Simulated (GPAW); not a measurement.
Here is a GPAW 26.7.0 calculation.

run.py

```python
from ase import Atoms
from ase.filters import FrechetCellFilter
from ase.io import write
from ase.optimize import BFGS
from ase.units import GPa
from gpaw import GPAW, PW, setup_paths

setup_paths.insert(0, '.')

atoms = Atoms(['Rh', 'Ti'],
              cell=[[3.115202, 0.0, 0.0],
                    [0.0, 3.115202, 0.0],
                    [0.0, 0.0, 3.115202]],
              scaled_positions=[[0.0, 0.0, 0.0],
                                [0.5, 0.5, 0.5]],
              pbc=True)

calc = GPAW(mode=PW(600),
            xc='PBEsol',
            kpts={'size': (9, 9, 9), 'gamma': True},
            occupations={'name': 'fermi-dirac', 'width': 0.05},
            nbands=26,
            convergence={'density': 1e-05, 'forces': 0.0001},
            maxiter=150,
            txt='gpaw.txt')
atoms.calc = calc
opt = BFGS(FrechetCellFilter(atoms, scalar_pressure=5 * GPa), trajectory='relax.traj', logfile='-')
done = opt.run(fmax=0.02, steps=60)
calc.write('gs.gpw')
write('result.traj', atoms)
print('Converged:', done)
print('Cell:', atoms.cell.cellpar().round(4))
print('Volume:', round(atoms.get_volume(), 4))
print(atoms.get_scaled_positions().round(5))
```

Potentials or basis: PAW data sets generated in the run's folder for this functional, pw.

Run with:

```console
$ gpaw-setup -f PBEsol Rh Ti
$ OMP_NUM_THREADS=1 python run.py
```

**Question.** What does it give for the space group after relaxing (to 0.05 Å)?

**Answer.** Pm-3m (No. 221).

**Question.** Estimate the relaxed volume.

**Answer.** 14.23 Å³/atom.

**Question.** What does it give for the band gap on the k mesh?

**Answer.** None (metal or under the smearing width).

**Question.** What does it give for the relaxed cell?

**Answer.** a = 3.053 Å, b = 3.053 Å, c = 3.053 Å, α = 90.00°, β = 90.00°, γ = 90.00°.

Step by step:
```csv
step,energy change (eV),largest force (eV/Å),pressure (GPa),volume (Å³)
1,0.0000,0.0000,-7.17,30.23
2,-0.0203,0.0000,-2.62,29.50
3,-0.0070,0.0000,5.62,28.38
4,-0.0099,0.0000,4.98,28.46
```

Caveat: the real-space grid changes only in steps as the cell moves.

Run time: the PBEsol cell relaxation behind this (2 atoms in its input) took 66 s on one thread of Arm Neoverse V2. The host was shared with other jobs.
